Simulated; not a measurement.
A run of the program:

The input input.yaml:

```yaml
crystal:
  lattice:
    - [3.115202, 0.0, 0.0]
    - [0.0, 3.115202, 0.0]
    - [0.0, 0.0, 3.115202]
  atoms:
    - { symbol: Rh, position: [-0.009381, 0.009052, 0.015453] }
    - { symbol: Ti, position: [0.507496, 0.497384, 0.48607] }
kpoints:
  mp_grid: { grid: [9, 9, 9] }
scf:
  occupations: { method: fermi_dirac, width: 0.05 }
hamiltonian:
  xc: pbesol
  pseudopotentials: { kind: all_electron, lapw: { basis_error: 0.001 } }
output:
  forces: true
  stress: true
  eigenvalues: true
  populations: true
```

Potentials or basis: all-electron LAPW, scalar-relativistic.

Launch:

```console
$ dft run input.yaml --threads 1 --pin off --max-ram 3072MiB --backend cpu --events-out ev --progress --plain --runs-dir out
```

Hardware: 1 thread of Arm Neoverse V1, on a shared host.

Problem. How long does it take, and how much memory?

Solution. It took 2.5 min on 1 thread of Arm Neoverse V1 (shared host), peak memory 0.81 GiB. Counts: scf iterations 9, plane waves 341, k points 365, bands 24.
